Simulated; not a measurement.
# Charge transition levels of the Hg on the Zn site in ZnF$_{2}$, term by term

All numbers below come from DFT PBE, scalar-relativistic, plane waves, PAW. (420 eV cutoff, 2×2×2 k-mesh, shifted by half a step, Gaussian smearing of 0.01 eV, collinear spin in charge +1, -1 alone)

Host crystal, relaxed:

```yaml
crystal:
  lattice:
    - [4.79987, 0.00000, 0.00000]
    - [0.00000, 4.79987, 0.00000]
    - [0.00000, 0.00000, 3.17548]
  atoms:
    - { symbol: Zn, position: [0.50000, 0.50000, 0.50000] }
    - { symbol: Zn, position: [0.00000, 0.00000, 0.00000] }
    - { symbol: F, position: [0.69562, 0.69562, 0.00000] }
    - { symbol: F, position: [0.80438, 0.19562, 0.50000] }
    - { symbol: F, position: [0.30438, 0.30438, 0.00000] }
    - { symbol: F, position: [0.19562, 0.80438, 0.50000] }
```

The Hg on the Zn site was set at (0.500, 0.500, 0.500) of the host cell, in a supercell of 48 sites (585 Å³), relaxed at fixed cell in each charge q. The host's Kohn–Sham gap is 3.52 eV and its static dielectric constant 8.6 (mean). For each charge: the supercell's free energy over the neutral one with q electrons exchanged at the valence band top, F(q) − F(0) + qE_v; the image-charge term; and the term that aligns the potential far from the defect with the host's.

Spin-orbit coupling is left out, which matters for the bands and energies of heavy elements.

```
 q F(q) − F(0) + qE_v (eV) image charge (eV) alignment (eV)
+1                   -0.498              0.291           0.230
 0                    0.000              0.000           0.000
-1                    4.038              0.291          -0.453
```

**Question.** Add the terms and find the levels between neighbouring charges, ε(q/q′) = [A(q′) − A(q)]/(q − q′), with and without the two corrections.

**Answer.** A(q): 0.023 eV for +1, 0.000 eV for 0, 3.876 eV for -1.
```
 level corrected (eV over E_v) uncorrected (eV)
(+1/0)                    -0.02              0.50
(0/-1)                     3.88              4.04
```

As a check, a point charge in a simple cubic cell of this volume has q²αe²/(2εL) = 0.284 q² eV (e² = 14.40 eV Å, α = 2.837, L = 8.36 Å); the shape of the real cell and the anisotropy of ε can change it somewhat. The term grows as q², so it pushes donor levels down and acceptor levels up. The program doubts the alignment for q = +1, -1, so levels beside it are uncertain by about that term.

**Question.** Which of these charges is lowest with the Fermi level at the valence band top, at mid-gap and at the conduction band bottom?

**Answer.** The line A(q) + qE_F that lies lowest gives the charge: 0 at E_F = 0.00 eV, 0 at E_F = 1.76 eV, 0 at E_F = 3.52 eV. (+1/0) and (0/-1) fall outside this Kohn–Sham gap, so the change of charge isn't reached within it; the real gap is usually wider and may hold a localised level, while a level that comes from a carrier in the host's bands only marks the band edge and moves with it. In charge +1 the extra carrier may sit in the host's bands, sampled away from their edge; a term of -0.02 eV would put the level beside it at that edge (it also undoes corrections that don't apply to a spread carrier) and isn't included above. In charge -1 the extra carrier may sit in the host's bands, sampled away from their edge; a term of -0.33 eV would put the level beside it at that edge (it also undoes corrections that don't apply to a spread carrier) and isn't included above. Without the alignment that the program doubts, the level (+1/0) would lie at 0.21 eV, inside the gap, so these runs don't decide whether the defect changes charge there. Charges beyond those computed could lie lower near the band edges.

**Question.** The neutral defect forms at 3.18 eV with atoms taken from and returned to the elements. What are the formation energies at those three Fermi levels, and what share of sites would hold the defect at 1200 K with E_F at mid-gap, if the host still stood at that temperature?

**Answer.** E_f = E_f(0) + A(q) + qE_F = 3.18, 3.18, 3.18 eV. In the dilute limit the share is exp(−E_f/k_BT) = exp(−3.184/0.1034) = 4.2×10⁻¹⁴, leaving out degeneracy and vibrational entropy. Both elements stand at their elemental potentials, a limit that the host or competing compounds often put out of reach. The small cell and the narrow Kohn–Sham gap leave errors of tenths of an eV or more, which change the share by orders of magnitude.

Run times: 7 of the runs behind this took 3.8 s to 4.3 min of wall time each (median 12 s), on 1 to 4 threads of Arm Neoverse V1 or Arm Neoverse V2 (where recorded). For example: PBE single point, 8.9 s on 4 threads; PBE relaxation (3 runs), 94 s to 4.3 min each on 4 threads. Launch command of the longest: `dft run input.yaml --threads 4 --pin off --max-ram 6144MiB --backend cpu --events-out ev --progress --plain --runs-dir out`. Each time covers all that its run computed. Some machines were shared, so the times are rough. The program was a development build.
